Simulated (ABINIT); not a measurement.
HfS in ABINIT: convergence with pawecutdg

Input of the first run (pawecutdg 20 Ha); the others differ in this setting and in those tied to it:

The input run.abi:

```
# Pseudopotentials
pp_dirpath "./"
pseudos "Hf.GGA_PBE-JTH.xml, S.GGA_PBE-JTH.xml"

# Structure
acell 3*1.0 Angstrom
rprim
     3.3851959966     0.0000000000     0.0000000000
    -1.6925979983     2.9316657298     0.0000000000
     0.0000000000     0.0000000000     3.4292359600
ntypat 2
znucl 72 16
natom 2
typat 1 2
xcart
     0.0000000000     0.0000000000     0.0000000000
     1.6925979985     0.9772219098     1.7146179800 Angstrom

# Plane-wave basis
ecut 20.0
pawecutdg 20.0
pawxcdev 0

# k points
kptopt 1
ngkpt 9 9 8
nshiftk 1
shiftk 0.0 0.0 0.0

# Exchange and correlation
ixc 11

# Bands and occupations
nband 13
occopt 3
tsmear 0.00367493

# SCF cycle
nstep 100
tolvrs 1.0e-9

# Output
iomode 3
prtwf 0
prtden 0
prteig 0
prtebands 0
enunit 1
```

Potentials or basis: JTH PAW PBE v2.0.

Launch:

```bash
$ abinit run.abi > log 2>&1
```

The cell comes from a database or a generator and needn't be the stable form of this composition.

Hardware: 1 thread of Arm Neoverse V2, on a shared host.

| pawecutdg | energy less the tightest run, at zero smearing (meV/atom) | pressure (GPa) | SCF cycles | CPU time (s) | peak memory (GiB) |
| --- | --- | --- | --- | --- | --- |
| 20 Ha | -1.68 | 1.95 | 10 | 21 | 0.11 |
| 24 | -0.92 | 1.62 | 10 | 20 | 0.11 |
| 30 | 0.12 | 1.74 | 10 | 20 | 0.11 |
| 36 | -0.32 | 1.70 | 10 | 21 | 0.12 |
| 44 | -0.18 | 1.68 | 10 | 21 | 0.12 |
| 54 | -0.07 | 1.67 | 10 | 22 | 0.13 |
| 66 | 0.00 | 1.68 | 10 | 21 | 0.14 |

Against the tightest run, the energy stays within 1 meV/atom from 24 on; the pressure stays within 0.1 GPa from 24 on. The tightest run that finished is the yardstick and may itself not be fully converged.

The run has no spin-orbit coupling, so splittings on Hf are missing.
